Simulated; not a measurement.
Runs of the program on Mg2Ge. The structure is cubic, space group Fm-3m (No. 225). Conventional cell: a = 6.378 Å, b = 6.378 Å, c = 6.378 Å, α = 90.00°, β = 90.00°, γ = 90.00°. Ge (site symmetry m-3m) has 8 Mg at 2.76 Å as nearest neighbours. Mg (site symmetry -43m) has 4 Ge at 2.76 Å as nearest neighbours.

| task | level | cutoff (eV) | points for each segment of the path | gap on the mesh (eV) | pressure (GPa) |
| --- | --- | --- | --- | --- | --- |
| band structure | HSEsol | 420 | 4 | 0.48 | (d) |
| single point | r2SCAN0 | 500 | - | 1.32 | -0.8 |
| single point | PBEsol0 | 420 | - | 1.11 | (a) |
| band structure | HSE03 | 420 | 4 | 0.39 | (b) |
| band structure | HSE06 | 420 | 4 | (c) | 0.0 |
| single point | B3LYP | 420 | - | 1.25 | 0.7 |

Alike in all rows: potentials or basis built-in PAW; no spin polarisation; cell as given; k mesh 4 × 4 × 4; smearing fermi-dirac 0.05 eV; the mesh is coarse, so values aren't converged.

Fill in the values left out.

(a) -1.1; (b) 0.1; (c) 0.52; (d) -1.0.

Caveats: all runs use coarse meshes; the PAW data sets come from PBE, with cores solved anew for the run's functional, which leaves a small shift of forces and pressure; the thresholds are loose for stress.

A k mesh can miss the band edges, and the runs leave out spin-orbit coupling on Ge.

Wall-clock times with 3 atoms in the input: B3LYP single point, 11 s; PBEsol0 single point, 12 s; r2SCAN0 single point, 41 s; HSE06 band structure, 1.9 min; HSE03 band structure, 4.9 min; HSEsol band structure, 5.1 min. They ran on 2 threads of AMD EPYC 7571 or Arm Neoverse V1. The times give a sense of scale, and aren't a controlled comparison. The hosts were shared, so the times are rough. The program was a development build.
